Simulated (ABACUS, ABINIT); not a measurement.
Given: the input of a run of ABINIT 10.8.3 (patched build) on TiAu. Measurements of this composition are mostly on another form, of space group No. 51.

Contents of run.abi:

```
# Pseudopotentials
pp_dirpath "./"
pseudos "Au.upf, Ti.upf"

# Structure
acell 3*1.0 Angstrom
rprim
     3.2540000000     0.0000000000     0.0000000000
     0.0000000000     3.2540000000     0.0000000000
     0.0000000000     0.0000000000     3.2540000000
ntypat 2
znucl 79 22
natom 2
typat 1 2
xcart
     0.0000000000     0.0000000000     0.0000000000
     1.6270000000     1.6270000000     1.6270000000 Angstrom

# Plane-wave basis
ecut 42.0

# k points
kptopt 1
ngkpt 8 8 8
nshiftk 1
shiftk 0.0 0.0 0.0

# Exchange and correlation
ixc -116133

# Bands and occupations
nband 20
occopt 3
tsmear 0.00183747

# SCF cycle
nstep 100
tolvrs 1.0e-10

# Output
iomode 3
prtwf 0
prteig 0
prtebands 0
enunit 2
prtden 1
prtvha 1
prtvclmb 1
prtpot 1
prtelf 1
```

Potentials or basis: PseudoDojo NC SR PBEsol v0.4.1 standard.

The run is started by

```console
$ abinit run.abi > log 2>&1
```

Translate it to ABACUS 3.10.1. Potentials or basis there: PseudoDojo NC SR 0.4.1 PBEsol standard, plane waves, cutoff 1143 eV.

As run (cutoffs and basis follow the program's own potentials, and thresholds, step limits or extra output files can differ):

File INPUT:

```
INPUT_PARAMETERS
suffix              TiAu
calculation         scf
basis_type          pw
pseudo_dir          ./
symmetry            1
dft_functional      pbesol
ecutwfc             84
pseudo_rcut         7
nspin               1
nbands              20
ks_solver           dav
smearing_method     fd
smearing_sigma      0.00367493
scf_thr             1e-08
scf_nmax            100
mixing_type         broyden
mixing_beta         0.7
cal_force           1
cal_stress          1
kpar                4
```

The input STRU:

```
ATOMIC_SPECIES
Au 196.9666 Au.upf
Ti 47.8670 Ti.upf

LATTICE_CONSTANT
1.8897261246

LATTICE_VECTORS
3.2540000000 0.0000000000 0.0000000000
0.0000000000 3.2540000000 0.0000000000
0.0000000000 0.0000000000 3.2540000000

ATOMIC_POSITIONS
Direct

Au
0.0
1
0.0000000000 0.0000000000 0.0000000000 1 1 1

Ti
0.0
1
0.5000000000 0.5000000000 0.5000000000 1 1 1
```

File KPT:

```
K_POINTS
0
Gamma
8 8 8 0 0 0
```

Potentials or basis: PseudoDojo NC SR 0.4.1 PBEsol standard, plane waves.

Run with:

```bash
$ OMP_NUM_THREADS=1 mpirun -np 4 abacus > log
```

Both were run:

|  | ABINIT | ABACUS |
| --- | --- | --- |
| Pressure | -5.1 GPa | -5.1 GPa |

Pressure is positive in compression.

Wall time with 2 atoms in the input: PBEsol single point in ABINIT, 50 s on one thread of AMD EPYC 7R43 (Zen 3). Time covers all that its run computed. The hosts were shared with other jobs, which can slow a run.
